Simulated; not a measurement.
Geometry optimisation: input, command and trajectory.

```yaml
crystal:
  lattice:
    - [2.988, 0.0, 0.0]
    - [0.0, 2.988, 0.0]
    - [0.0, 0.0, 3.35]
  atoms:
    - { symbol: Ti, position: [0.5, 0.5, 0.5] }
    - { symbol: Rh, position: [0.0, 0.0, 0.0] }
basis:
  ecutwfc: 420
kpoints:
  mp_grid: { grid: [14, 14, 12] }
hamiltonian:
  xc: pbe
scf:
  occupations: { method: gaussian, width: 0.1 }
output:
  forces: true
  stress: true
  eigenvalues: true
relax:
  adjacent_minimum: "off"
  f_tol: 0.005
  max_steps: 80
  cell: { stress_tol: 0.05 }
```

```bash
dft run input.yaml --threads 1 --pin off --max-ram 2560MiB --backend cpu --events-out ev --progress --plain --runs-dir out
```

All numbers below come from DFT PBE, scalar-relativistic, plane waves, PAW.

Of 5 frames 4 are shown, positions in Å and forces in eV/Å; the SCF threshold varies from step to step. Steps run on the plane waves of an earlier cell, with a Pulay correction in the pressure. The basis is chosen afresh for the last frame, the zero of the energies, and at times for earlier ones too; energy and pressure step there, also at an unchanged geometry.

```xyz
2
Lattice="2.9880 0.0000 0.0000 0.0000 2.9880 0.0000 0.0000 0.0000 3.3500" Properties=species:S:1:pos:R:3:forces:R:3 pbc="T T T" step=1 free_energy_over_end_meV_per_atom=1.51 pressure_GPa=0.48
Ti    1.4940    1.4940    1.6750    0.0000    0.0000    0.0000
Rh    0.0000    0.0000    0.0000    0.0000    0.0000    0.0000
2
Lattice="2.9743 0.0000 0.0000 0.0000 2.9743 0.0000 0.0000 0.0000 3.3941" Properties=species:S:1:pos:R:3:forces:R:3 pbc="T T T" step=2 free_energy_over_end_meV_per_atom=0.19 pressure_GPa=-0.35
Ti    1.4871    1.4871    1.6971    0.0000    0.0000    0.0000
Rh    0.0000    0.0000    0.0000    0.0000    0.0000    0.0000
2
Lattice="2.9586 0.0000 0.0000 0.0000 2.9586 0.0000 0.0000 0.0000 3.4172" Properties=species:S:1:pos:R:3:forces:R:3 pbc="T T T" step=3 free_energy_over_end_meV_per_atom=0.12 pressure_GPa=0.35
Ti    1.4793    1.4793    1.7086    0.0000    0.0000    0.0000
Rh    0.0000    0.0000    0.0000    0.0000    0.0000    0.0000
2
Lattice="2.9660 0.0000 0.0000 0.0000 2.9660 0.0000 0.0000 0.0000 3.4066" Properties=species:S:1:pos:R:3:forces:R:3 pbc="T T T" step=5 free_energy_over_end_meV_per_atom=0.00 pressure_GPa=-0.01
Ti    1.4830    1.4830    1.7033    0.0000    0.0000    0.0000
Rh    0.0000    0.0000    0.0000    0.0000    0.0000    0.0000
```

The run took 34 s on 1 thread of Arm Neoverse V2, on a shared host, peak memory 0.41 GiB.